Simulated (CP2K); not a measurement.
The system is MgAl2C2.

```
CELL_PARAMETERS angstrom
3.37700 0.00000 0.00000
-1.68850 2.92457 0.00000
0.00000 0.00000 5.81700
ATOMIC_POSITIONS crystal
Al 0.66667 0.33333 0.62270
Al 0.33333 0.66667 0.37730
Mg 0.00000 0.00000 0.00000
C 0.66667 0.33333 0.26540
C 0.33333 0.66667 0.73460
```

Base run:

| Quantity | Value |
| --- | --- |
| Program | CP2K 2026.2 |
| Functional | PBE |
| Potentials or basis | POTENTIAL_UZH Al GTH-PBE-q3, Mg GTH-PBE-q10, C GTH-PBE-q4; ccGRB-D basis |
| Density cutoff | 19048 eV |
| k mesh | 9 × 9 × 5 |
| Occupations | fermi-dirac, width 0.05 eV |
| Spin | no spin polarisation |

Its results: band gap on the k mesh 1.62 eV, indirect (least direct gap 2.65 eV); pressure 6.5 GPa; largest force 3.331 eV/Å.

The run is repeated on the same cell with these changes: potentials or basis from POTENTIAL_UZH Al GTH-PBE-q3, Mg GTH-PBE-q10, C GTH-PBE-q4; ccGRB-D basis to POTENTIAL_UZH Al GTH-PBE-q3, Mg GTH-PBE-q10, C GTH-PBE-q4; TZVP-MOLOPT-PBE-GTH basis; basis sets from Al ccGRB-D-q3, Mg ccGRB-D-q10, C ccGRB-D-q4 to Al TZVP-MOLOPT-PBE-GTH-q3, Mg TZVP-MOLOPT-PBE-GTH-q10, C TZVP-MOLOPT-PBE-GTH-q4. What comes out?

Band gap on the k mesh 1.76 eV, indirect (least direct gap 2.70 eV); pressure 3.6 GPa; largest force 3.062 eV/Å.

Caveats: an odd mesh through Γ misses points on the zone boundary, where band edges often lie; the basis of atomic orbitals isn't converged, which shifts pressures, moduli and gaps; forces of over 1 eV/Å show positions far from the minimum, so gaps and moduli don't describe the material at rest.

Cost: of two timed runs behind this (PBE single point; inputs of 5 atoms), the shorter took 83 s of wall time and the longer 89 s, on one thread of Arm Neoverse V2. Launch command: `OMP_NUM_THREADS=1 cp2k.psmp -i mgal2c2_scf.inp -o mgal2c2_scf.out`. The hosts were shared with other jobs, which can slow a run.
